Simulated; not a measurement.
**YGe2Ru2 as a strained film**

Theory: DFT r2SCAN, scalar-relativistic, plane waves, PAW. (500 eV cutoff, 8×8×4 k-mesh, Gaussian smearing of 0.10 eV, no spin polarisation)

Reference structure (relaxed):

```
CELL_PARAMETERS angstrom
4.24283 0.00000 0.00000
0.00000 4.24283 0.00000
0.00000 0.00000 9.80094
ATOMIC_POSITIONS crystal
Y 0.00000 0.00000 0.00000
Y 0.50000 0.50000 0.50000
Ge 0.00000 0.00000 0.36871
Ge 0.50000 0.50000 0.13129
Ge 0.50000 0.50000 0.86871
Ge 0.00000 0.00000 0.63129
Ru 0.00000 0.50000 0.25000
Ru 0.50000 0.00000 0.25000
Ru 0.50000 0.00000 0.75000
Ru 0.00000 0.50000 0.75000
```

The a-b plane is strained alike in both directions, as on a substrate, while c and the atoms relax within the symmetry that the strain leaves. Stress is positive in compression; energies are free energies at the smearing used, per atom. In a metal the modulus and the response of c depend on the k mesh and the smearing, and in simple metals such as Al they can be off by tens of per cent.

```tsv
strain (%)	c (Å)	σ in plane (GPa)	ΔE (meV/atom)
-4.0	10.2460	8.56	40.05
-2.0	9.9993	4.73	10.86
+0.0	9.8009	0.07	0.00
+2.0	9.6338	-5.13	11.21
```

Get the biaxial modulus twice, from the stresses and from the energies of the innermost pair.

From stress: M = −Δσ/Δε = (4.73 − (-5.13)) / 0.040 = 246 GPa. Two in-plane directions each store σε/2, so the energy density is Mε²: M = (mean ΔE)/(V ε²) = 11.04 meV / (17.643 Å³ × 0.020²) × 0.16022 GPa Å³/meV = 251 GPa. The two agree.

How does c respond, and up to what thickness can a film with 1 % or 2 % misfit stay coherent on a thick substrate?

c answers with ε_c = −0.93 ε. In an isotropic solid that ratio is 2ν/(1 − ν), so ν = r/(2 + r) = 0.32. A film of thickness h stores Mε²h per area, 24.6 mJ/m² per nm at 1 %. The Matthews–Blakeslee balance for pure edge misfit dislocations, h = b/(8πf(1 + ν)) × (ln(h/b) + 1), with b taken as the in-plane vector a = 4.24 Å, solved by iteration, gives 4.2 nm at f = 1 % and 1.4 nm at 2 %. This is an isotropic estimate in which the moduli cancel; the real Burgers vector, glide system, anisotropy and slow kinetics can shift it by a factor of a few, mostly upward.

Cost: 4 runs of about 19 core-minutes in all, on Intel Xeon Platinum 8488C (Sapphire Rapids) (shared hosts).